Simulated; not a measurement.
Computed properties of LaMg₃

```xyz
4
Lattice="-2.6404 2.6404 3.7453 2.6404 -2.6404 3.7453 2.6404 2.6404 -3.7453" Properties=species:S:1:pos:R:3 pbc="T T T"
La    0.0000    0.0000    0.0000
Mg    0.0000    0.0000    3.7453
Mg    2.6404    0.0000    1.8726
Mg    0.0000    2.6404    1.8726
```

Atoms are numbered in the order listed.

Structure from Materials Project entry mp-2306 (possibly hypothetical), not relaxed further.

Spin–orbit coupling is left out, though it moves levels of the heavy atoms by tenths of an eV or more.

Methods: DFT, LDA, all-electron LAPW, scalar-relativistic; DFT, LDA, PAW with the program's default frozen-core files, scalar-relativistic.

For LAPW: a Γ-centred 9×9×9 k mesh, Fermi–Dirac smearing of 0.05 eV, basis error target 1 meV/atom, no spin polarisation. PAW takes a cutoff of 420 eV at this cell (files made with PBE, cores remade for this functional). The runs share mesh, smearing and spin set-up. Values come from LAPW unless marked.

- Pressure at this cell: -21.3 kbar
- Band gap: none: with an odd electron count and no spin polarisation the bands can't all be full, a metal in this set-up (spin order or a larger cell could open a gap)
- Stress xx, yy, zz (compression positive): -2.10, -2.10, -2.19 GPa
- Density of states at the Fermi level (0.2 eV bin): 2.41 states/eV per cell
- Löwdin charges (with 1.10 e of the cell spilling out of the atomic basis, so their sizes and signs hang on that basis): La1 -1.63, Mg2 0.93, Mg3 0.90 e
- Bader charges (from the PAW run): La1 +0.28, Mg2 +0.43, Mg3 -0.36 e
- Volume per atom: 26.11 Å³

Cost: two timed runs behind this (inputs of 4 atoms) took 25 s of wall time each, on one thread of Intel Xeon 6975P-C (Granite Rapids). Launch command: `dft run input.yaml --threads 1 --pin off --max-ram 4096MiB --backend cpu --events-out ev --progress --plain --runs-dir out`. The hosts were shared, and the program was a development build.
